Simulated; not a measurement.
The system is Ti2SnC.

```
CELL_PARAMETERS angstrom
3.17017 0.00000 0.00000
-1.58509 2.74545 0.00000
0.00000 0.00000 13.69520
ATOMIC_POSITIONS crystal
Sn 0.66667 0.33333 0.25000
Sn 0.33333 0.66667 0.75000
Ti 0.66667 0.33333 0.91866
Ti 0.66667 0.33333 0.58134
Ti 0.33333 0.66667 0.41866
Ti 0.33333 0.66667 0.08134
C 0.00000 0.00000 0.50000
C 0.00000 0.00000 0.00000
```

The cell comes from a database or a generator and needn't be the stable form of this composition.

- Program: an electronic-structure code
- Task: relaxation of cell and atoms
- Functional: PBEsol
- Potentials or basis: built-in PAW
- Cutoff: 420 eV (not typed: the program's choice for these potentials)
- k mesh: 10 × 10 × 2
- Occupations: fermi-dirac, width 0.05 eV
- Spin: no spin polarisation

At the start: volume 14.90 Å³/atom.

Problem. Where does the relaxation end?

Solution. It ends after 5 steps and the volume is 14.54 Å³/atom (-2.4 %); space group P6_3/mmc (No. 194, to 0.05 Å).

Step by step:
```csv
step,energy change (eV),largest force (eV/Å),volume (Å³)
1,0.0000,0.2256,119.20
2,-0.0267,0.2600,114.70
3,-0.0416,0.0379,116.34
4,-0.0418,0.0055,116.30
5,-0.0401,0.0054,116.30
```

Final structure:
```cif
data_structure
_symmetry_space_group_name_H-M 'P 1'
_symmetry_Int_Tables_number 1
_cell_length_a 3.1372
_cell_length_b 3.1372
_cell_length_c 13.6441
_cell_angle_alpha 90.000
_cell_angle_beta 90.000
_cell_angle_gamma 120.000
_cell_volume 116.30
loop_
_atom_site_label
_atom_site_type_symbol
_atom_site_fract_x
_atom_site_fract_y
_atom_site_fract_z
_atom_site_occupancy
Sn1 Sn 0.66667 0.33333 0.25000 1
Sn2 Sn 0.33333 0.66667 0.75000 1
Ti1 Ti 0.66667 0.33333 0.91876 1
Ti2 Ti 0.66667 0.33333 0.58124 1
Ti3 Ti 0.33333 0.66667 0.41876 1
Ti4 Ti 0.33333 0.66667 0.08124 1
C1 C 0.00000 0.00000 0.50000 1
C2 C 0.00000 0.00000 0.00000 1
```

Caveat: the plane-wave basis is chosen anew once the cell has moved, so the energies of steps on either side of that aren't comparable; the PAW data sets come from PBE, with cores solved anew for the run's functional, which leaves a small shift of forces and pressure.

Cost: the PBEsol cell relaxation behind this (8 atoms in its input) took 14 s (wall time) on 4 threads of AMD EPYC 7R13 (Zen 3), with a peak memory of 0.64 GiB. The command was `dft run input.yaml --threads 4 --pin off --max-ram 11264MiB --backend cpu --events-out ev --progress --plain --runs-dir out`. The host was shared, and the program was a development build.
